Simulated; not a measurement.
Wanted: the native input for a run.

```
Task                : single point
Functional          : PBEsol
Potentials or basis : all-electron LAPW, scalar-relativistic
Cutoff              : 334 eV (chosen from the basis error)
Basis error allowed : 0.001 eV/atom
k mesh              : 10 × 10 × 10
Occupations         : fermi-dirac, width 0.05 eV
Spin                : no spin polarisation
```

The system is Ti2CN.

```
CELL_PARAMETERS angstrom
1.51362 0.87389 4.95553
-1.51362 0.87389 4.95553
0.00000 -1.74778 4.95553
ATOMIC_POSITIONS crystal
Ti 0.25077 0.25077 0.25077
Ti 0.74923 0.74923 0.74923
N 0.50000 0.50000 0.50000
C 0.00000 0.00000 0.00000
```

The cell comes from a database or a generator and needn't be the stable form of this composition.

One way to write it, as run:

input.yaml

```yaml
crystal:
  lattice:
    - [1.5136240179, 0.8738912342, 4.9555283065]
    - [-1.5136240179, 0.8738912342, 4.9555283065]
    - [0.0, -1.7477824684, 4.9555283065]
  atoms:
    - { symbol: Ti, position: [0.25076658, 0.25076658, 0.25076658] }
    - { symbol: Ti, position: [0.74923342, 0.74923342, 0.74923342] }
    - { symbol: "N", position: [0.5, 0.5, 0.5] }
    - { symbol: C, position: [0.0, 0.0, 0.0] }
kpoints:
  mp_grid: { grid: [10, 10, 10] }
scf:
  occupations: { method: fermi_dirac, width: 0.05 }
hamiltonian:
  xc: pbesol
  pseudopotentials: { kind: all_electron, lapw: { basis_error: 0.001 } }
output:
  forces: true
  stress: true
  eigenvalues: true
  populations: true
```

Potentials or basis: all-electron LAPW, scalar-relativistic.

Run with:

```sh
$ dft run input.yaml --threads 2 --pin off --max-ram 8192MiB --backend cpu --events-out ev --progress --plain --runs-dir out
```

It gave:

```
Pressure               : -6.8 GPa
Largest force          : 0.103 eV/Å
Band gap on the k mesh : none (metal or under the smearing width)
Loewdin charges        : Ti +0.87; N -0.80; C -0.83 e
```

Wall time 29 s on 2 threads of Arm Neoverse V2, with other jobs on the host, peak memory 0.75 GiB.
